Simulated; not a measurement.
LiMg: what changed settings do

All trials start from this input:

```yaml
crystal:
  lattice:
    - [3.415326, 0.0, 0.0]
    - [0.0, 3.415326, 0.0]
    - [0.0, 0.0, 3.415326]
  atoms:
    - { symbol: Li, position: [0.0, 0.0, 0.0] }
    - { symbol: Mg, position: [0.5, 0.5, 0.5] }
basis:
  ecutwfc: 420
kpoints:
  mp_grid: { grid: [8, 8, 8] }
hamiltonian:
  xc: pbe
scf:
  occupations: { method: gaussian, width: 0.1 }
output:
  forces: true
  stress: true
  eigenvalues: true
```

Command:

```bash
dft run input.yaml --threads 1 --pin off --max-ram 1331MiB --backend cpu --events-out ev --progress --plain --runs-dir out
```

The run converges in 6 SCF iterations on 35 irreducible k-points: pressure 0.35 GPa, no gap.

Settings here are deliberately varied, not converged. Each trial's input is given as a difference from the reference's; energies are extrapolated to zero smearing where there is one, and pressure is positive in compression. Charged cells sit in a uniform background, and their pressures hang on that convention.

Trial 1:

```diff
 crystal:
+  symmetry: { detect: true }
 basis:
-  ecutwfc: 420
+  ecutwfc: 160
 hamiltonian:
-  xc: pbe
+  xc: pbesol
```

How does this run end?

The run converges in 6 SCF iterations on 35 irreducible k-points: pressure 0.31 GPa (unreliable at so low a cutoff), no gap. It warns that the cutoff lies under the recommended one, 420 eV for these potentials.

Trial 2 (volume scaled):

```diff
 crystal:
   lattice:
-    - [3.415326, 0.0, 0.0]
-    - [0.0, 3.415326, 0.0]
-    - [0.0, 0.0, 3.415326]
+    - [3.7464804847, 0.0, 0.0]
+    - [0.0, 3.7464804847, 0.0]
+    - [0.0, 0.0, 3.7464804847]
-basis:
-  ecutwfc: 420
+basis: {}
 kpoints:
-  mp_grid: { grid: [8, 8, 8] }
+  mp_grid: { grid: [2, 2, 2] }
 hamiltonian:
-  xc: pbe
+  xc: lda
 scf:
-  occupations: { method: gaussian, width: 0.1 }
+  occupations: { method: gaussian, width: 0.32 }
+  algorithm: direct_min
+  self_checks: high
+  max_iter: 69
 output:
-  forces: true
-  stress: true
+  forces: false
+  stress: false
+relax:
+  adjacent_minimum: "off"
+  f_tol: 0.006
+  max_steps: 30
```

What happens?

The relaxation ends after 1 step and 5 SCF iterations, 0.00 meV per atom in free energy under its start, at 26.29 Å³/atom: no gap.

Trial 3:

```diff
+total_charge: -1
 kpoints:
-  mp_grid: { grid: [8, 8, 8] }
+  mp_grid: { grid: [2, 2, 2] }
 hamiltonian:
-  xc: pbe
+  xc: hiss
 scf:
+  mixing: { algorithm: anderson, beta: 0.14, ndim: 12, preconditioner: ldos }
+  max_iter: 64
```

How does this run end?

The program refuses the input:

```text
Error: inconsistent input (scf.exx.singularity, hamiltonian.xc): left to auto with a screened hybrid — auto would keep the own limit of the kernel of several ranges that all end (none), and with it the interaction's periodic images, which move energies and levels by what the mesh and the cell leave …
```

Next try, with these keys changed back:

```diff
 hamiltonian:
-  xc: hiss
+  xc: pbe
```

The run converges in 9 SCF iterations on 4 irreducible k-points: pressure -12.05 GPa (with the neutralising background of the charged cell), no gap.

Trial 4:

```diff
 kpoints:
-  mp_grid: { grid: [8, 8, 8] }
+  mp_grid: { kspacing: 0.74 }
```

What does the program give?

The run converges in 6 SCF iterations on 4 irreducible k-points: energy 114 meV per atom above the reference, pressure 0.67 GPa, no gap.

Trial 5:

```diff
 scf:
+  mixing: { algorithm: msr1, preconditioner: local_kerker }
+  initial_density: { chi_scale: 0, normalization: atom }
+  max_iter: 66
+magnetization:
+  spin_polarized: true
+  initial_magnetization: 3.0
```

What does the program give?

The run converges in 15 SCF iterations on 35 irreducible k-points: the reference's energy to 0.01 meV per atom, pressure 0.35 GPa, no gap, cell moment 0.00 μB. It warns that the count of filled bands differs between k-points; that the starting moments were lost.

Trial 6:

```diff
 basis:
-  ecutwfc: 420
+  ecutwfc: "12 Ha"
 scf:
-  occupations: { method: gaussian, width: 0.1 }
+  occupations: { method: cold }
```

What does the program give?

The run converges in 5 SCF iterations on 35 irreducible k-points: energy 2.97 meV per atom above the reference, pressure 0.36 GPa, no gap. It warns that the cutoff lies under the recommended one, 420 eV for these potentials.

Trial 7:

```diff
 kpoints:
-  mp_grid: { grid: [8, 8, 8] }
+  mp_grid: { grid: [3, 4, 8] }
 scf:
+  max_iter: 80
+  convergence: { dr2_threshold: "1e-6 eV" }
+dielectric:
+  field_mesh: kpoints
```

What does the program give?

The program refuses the input:

```text
Error: dielectric: with output.stress: true / relax.cell: / md.ensemble: npt_langevin / elastic: — a dielectric run assembles no stress — the request is not carried onto its reference SCF, so the run would end without the tensor the deck asked for; drop the stress request and compute the stress in a separate scf run of the same crystal
```

Next try, with these keys changed back:

```diff
-dielectric:
-  field_mesh: kpoints
```

The run converges in 6 SCF iterations on 30 irreducible k-points: energy 33.5 meV per atom above the reference, pressure 0.59 GPa, no gap. It warns that the SCF threshold is loose for the forces; that the SCF threshold is loose for the stress; that the mesh lowers the symmetry.

Trial 8:

```diff
 basis:
+  precision: f64
 kpoints:
-  mp_grid: { grid: [8, 8, 8] }
+  mp_grid: { grid: [2, 2, 2] }
 scf:
-  occupations: { method: gaussian, width: 0.1 }
+  occupations: { method: fermi_dirac, width: "3000 K" }
```

How does this run end?

The run converges in 6 SCF iterations on 4 irreducible k-points: energy 187 meV per atom above the reference, pressure -0.07 GPa, no gap.

Trial 9:

```diff
 basis:
-  ecutwfc: 420
+  ecutwfc: "24 Ry"
 hamiltonian:
-  xc: pbe
+  xc: revpbe
 output:
+  optics: { e_range: [0, 10], sigma: 0.2 }
```

What happens?

The run converges in 6 SCF iterations on 35 irreducible k-points: pressure 1.27 GPa, no gap. It warns that the cutoff lies under the recommended one, 420 eV for these potentials; that optics were asked on partly filled bands.

Trial 10:

```diff
+total_charge: 0.5
 basis:
-  ecutwfc: 420
+  ecutwfc: 460
 kpoints:
-  mp_grid: { grid: [8, 8, 8] }
+  mp_grid: { grid: [4, 4, 4] }
 scf:
-  occupations: { method: gaussian, width: 0.1 }
+  occupations: { method: methfessel_paxton, width: "0.01 Ry" }
+  n_extra_bands: 3
```

How does this run end?

The run converges in 6 SCF iterations on 10 irreducible k-points: pressure 8.82 GPa (with the neutralising background of the charged cell), no gap.

Wall times with 2 atoms in the input, where recorded: PBEsol single point, 0.85 s; LDA relaxation, 1.1 s; PBE single point (8 runs), 0.67 to 5.5 s each; revPBE single point, 17 s. They ran on one thread (processor not recorded). Each time covers all that its run computed. The program was a development build.
